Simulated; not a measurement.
The system is YN.

```
CELL_PARAMETERS angstrom
0.00000 2.64799 2.64799
2.64799 0.00000 2.64799
2.64799 2.64799 0.00000
ATOMIC_POSITIONS crystal
Y 0.00000 0.00000 0.00000
N 0.25000 0.25000 0.25000
```

The cell comes from a database or a generator and needn't be the stable form of this composition.

```yaml
Program: an electronic-structure code
Task: relaxation of cell and atoms
Functional: RPBE
Dispersion: D4
Potentials_or_basis: built-in PAW
Cutoff: "420 eV (not typed: the program's choice for these potentials)"
k_mesh: 9 × 9 × 9
Occupations: fermi-dirac, width 0.05 eV
Spin: no spin polarisation
```

At the start: volume 18.57 Å³/atom.

Task: Where does the relaxation end?

Result: It ends after 7 steps and the volume is 17.99 Å³/atom (-3.1 %); space group F-43m (No. 216, to 0.05 Å).

Step by step:
```tsv
step	energy change (eV)	largest force (eV/Å)	volume (Å³)
1	0.0000	0.0000	37.13
2	-0.0117	0.0000	35.51
3	-0.0134	0.0000	36.02
4	-0.0134	0.0000	36.00
5	-0.0122	0.0000	36.00
6	-0.0122	0.0000	35.98
7	-0.0122	0.0000	35.98
```

Final structure:
```
CELL_PARAMETERS angstrom
0.00000 2.62028 2.62028
2.62028 0.00000 2.62028
2.62028 2.62028 0.00000
ATOMIC_POSITIONS crystal
Y 0.00000 0.00000 0.00000
N 0.25000 0.25000 0.25000
```

Caveat: the plane-wave basis is chosen anew once the cell has moved, so the energies of steps on either side of that aren't comparable; the PAW data sets come from PBE, with cores solved anew for the run's functional, which leaves a small shift of forces and pressure.

Timing: the RPBE+D4 cell relaxation behind this (2 atoms in its input) took 7.1 s of wall time on 2 threads of Arm Neoverse V2, with a peak memory of 0.31 GiB. Launch command: `dft run input.yaml --threads 2 --pin off --max-ram 5632MiB --backend cpu --events-out ev --progress --plain --runs-dir out`. The host was shared with other jobs. The program was a development build.
